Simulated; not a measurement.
## Ba₃Sr₃Sb₂N₂: Electric field gradients

The cell is a computed structure from the Materials Project (it need not be an observed phase), taken as it stands.

```
Ba Sr Sb N
1.0
     7.54675    0.00000    0.00000
    -3.77338    6.53568    0.00000
     0.00000    0.00000   12.71655
Ba Sr Sb N
6 6 4 4
Direct
  0.17268 0.34537 0.25000
  0.82732 0.65463 0.75000
  0.65463 0.82732 0.25000
  0.34537 0.17268 0.75000
  0.17268 0.82732 0.25000
  0.82732 0.17268 0.75000
  0.50000 0.00000 0.00000
  0.00000 0.50000 0.00000
  0.50000 0.00000 0.50000
  0.50000 0.50000 0.00000
  0.00000 0.50000 0.50000
  0.50000 0.50000 0.50000
  0.00000 0.00000 0.00000
  0.00000 0.00000 0.50000
  0.33333 0.66667 0.75000
  0.66667 0.33333 0.25000
  0.33333 0.66667 0.11273
  0.66667 0.33333 0.88727
  0.66667 0.33333 0.61273
  0.33333 0.66667 0.38727
```

Sites (sets of like atoms) are named by element and the number of their first atom in this list.

Level of theory: DFT, r2SCAN, plane waves and PAW, scalar-relativistic, 500 eV cutoff, Γ-centred 5×5×3 k-points, Fermi–Dirac smearing 0.02 eV.

Conventions: |V_zz| ≥ |V_yy| ≥ |V_xx|, η = (V_xx − V_yy)/V_zz, C_Q = eQV_zz/h. Directions are in the Cartesian axes of the cell vectors above, for the atom listed; none is given where the gradient is under 0.02 or η is above 0.95.

Question: Which values are expected at the nuclei?

Answer: 

```json
{"site": "Ba", "first atom": "1", "first shell": "2 N at 2.73 Å, 4 Sb at 3.77–3.90 Å; also 4 Ba at 3.64–3.91 Å, 4 Sr at 3.83 Å", "V_zz (10²¹ V/m²)": "8.30", "η": "0.91", "direction of V_zz (x, y, z)": "1.00 0.00 0.00"}
{"site": "Sr", "first atom": "7", "first shell": "2 N at 2.61 Å, 4 Sb at 3.77–3.85 Å; also 4 Sr at 3.77 Å, 4 Ba at 3.83 Å", "V_zz (10²¹ V/m²)": "-20.0", "η": "0.09", "direction of V_zz (x, y, z)": "0.00 0.84 -0.54"}
{"site": "Sb13", "first atom": "13", "first shell": "6 Sr at 3.77 Å, 6 Ba at 3.90 Å", "V_zz (10²¹ V/m²)": "-6.10", "η": "0.00", "direction of V_zz (x, y, z)": "0.00 0.00 1.00"}
{"site": "Sb15", "first atom": "15", "first shell": "6 Ba at 3.77 Å, 6 Sr at 3.85 Å", "V_zz (10²¹ V/m²)": "8.07", "η": "0.00", "direction of V_zz (x, y, z)": "0.00 0.00 1.00"}
{"site": "N", "first atom": "17", "first shell": "3 Sr at 2.61 Å, 3 Ba at 2.73 Å", "V_zz (10²¹ V/m²)": "-0.19", "η": "0.00", "direction of V_zz (x, y, z)": "0.00 0.00 1.00"}
```

An axis of threefold or higher order runs through Sb13, Sb15 and N, so V_zz lies along it and η is zero.

Without spin–orbit coupling (the program notes it for Ba, Sb and Sr) the gradients can shift by some per cent, and by up to a factor of two, as the program warns. With these PAW files V_zz is typically within 2 to 3 % of all-electron values, but misses above 10 % occur on Sb.

Hardware: 1 thread of Arm Neoverse V1 (aarch64; 8 cores open to the job, memory cap 2.5 GiB, no GPU), a shared host with a load of 1.8 a core. Wall time 3.2 min, CPU time 3.2 min, peak memory 2.1 GiB.
